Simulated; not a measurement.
## SiO2: a vibration from a frozen displacement

Level of theory: DFT PBE, scalar-relativistic, plane waves, PAW. Settings: plane waves to 420 eV, k-mesh 6×6×8 (Γ-centred), Gaussian smearing 0.05 eV. No spin polarisation. Energies are free energies at this smearing, counted from the undisturbed cell; pressure is positive in compression.

The undisturbed cell (relaxed at this level; this rutile-type form isn't the usual structure):

```xyz
6
Lattice="4.2361 0.0000 0.0000 0.0000 4.2361 0.0000 0.0000 0.0000 2.6905" Properties=species:S:1:pos:R:3 pbc="T T T"
Si    2.1181    2.1181    1.3452
Si    0.0000    0.0000    0.0000
O     2.9357    2.9357    0.0000
O     0.8176    3.4185    1.3452
O     1.3004    1.3004    0.0000
O     3.4185    0.8176    1.3452
```

Atom 3 (O) is moved by x along the Cartesian unit vector (-0.707, -0.707, 0.000); the cell and all other atoms stay fixed. The cell's volume is 48.28 Å³; the moved atoms weigh 15.999 u together and the others 104.167 u.

```csv
x (Å),ΔE (meV/cell),total force on the moved atoms along the move (eV/Å),pressure (GPa)
-0.2000,627.04,6.5857,1.2113
-0.1333,271.03,4.1535,-0.5877
-0.0667,66.78,2.0136,-0.9376
0.0000,0.00,-0.0001,0.0015
0.0333,16.54,-0.9939,0.9157
0.0667,66.48,-1.9981,2.1145
0.1000,149.91,-3.0161,3.5813
0.1333,267.64,-4.0588,5.3114
0.1667,421.11,-5.1360,7.3050
0.2000,610.51,-6.2459,9.5449
```

**Question.** What frequency belongs to this motion?

**Answer.** The force constant is k = −dF/dx = 29.959 eV/Å², from the parabola through x = -0.0667, 0 and 0.0333. In every cell the moved atoms swing against the rest, so the mass is μ = m₁m₂/(m₁ + m₂) = 13.869 u, and ν̃ = 521.5 cm⁻¹ × √(|k|/μ) = 766 cm⁻¹. The pattern needn't be a normal mode: ν̃² is then a weighted mean of the squared nonzero frequencies at the zone centre of this cell, taken without macroscopic field, so it lies between the lowest and the highest of them.

**Question.** How far does the harmonic law reach?

**Answer.** At x = -0.200 Å, kx²/2 = 599.17 meV against the computed 627.04 meV (+4.7 %): the well is still close to harmonic there.

Cost: 10 of the runs behind this (PBE single point; inputs of 6 atoms) needed 10 to 25 s of wall time each (median 19 s), on one thread of AMD EPYC 7571. Launch command: `dft run input.yaml --threads 1 --pin off --max-ram 2560MiB --backend cpu --events-out ev --progress --plain --runs-dir out`. The hosts were shared, so the times are rough. The program was a development build.
